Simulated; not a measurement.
## LiZn under changes of volume

One of the cells (15.142 Å³/atom); the others are scaled copies at fixed shape and fractional positions:

```
CELL_PARAMETERS angstrom
0.00000 3.11700 3.11700
3.11700 0.00000 3.11700
3.11700 3.11700 0.00000
ATOMIC_POSITIONS crystal
Zn 0.25000 0.25000 0.25000
Zn 0.00000 0.00000 0.00000
Li 0.75000 0.75000 0.75000
Li 0.50000 0.50000 0.50000
```

- Program: an electronic-structure code
- Functional: PBE
- Potentials or basis: built-in PAW
- Cutoff: 420 eV (not typed: the program's choice for these potentials)
- k mesh: 7 × 7 × 7
- Occupations: fermi-dirac, width 0.05 eV
- Spin: no spin polarisation

```tsv
volume (Å³/atom)	energy over the lowest point (meV/atom)	pressure (GPa)
14.233	1.27	1.2
14.536	0.00	0.2
14.839	0.39	-0.6
15.142	2.26	-1.3
15.445	?	?
15.748	9.84	-2.6
16.050	15.27	-3.1
```

What does the run at 15.445 Å³/atom give?

Energy over the lowest point 5.46 meV/atom; pressure -2.0 GPa.

Worked out: A Birch-Murnaghan fit of order 3 (a polynomial in V^(-2/3)) to the other rows has its minimum at 14.61 Å³/atom with B0 = V·E''(V) = 41 GPa and B' = 4.4. It gives 5.46 meV/atom at 15.445 Å³/atom, against the run's 5.46, and -dE/dV = -2.0 GPa, against -2.0.

Energies are extrapolated to zero smearing.

Run times: 7 timed runs behind this (PBE single point; inputs of 4 atoms) needed 0.75 to 1.1 s of wall time each (median 0.92 s), on 2 threads of Arm Neoverse V2. Launch command: `dft run input.yaml --threads 2 --pin off --max-ram 5120MiB --backend cpu --events-out ev --progress --plain --runs-dir out`. The hosts were shared, so the times are rough. The program was a development build.
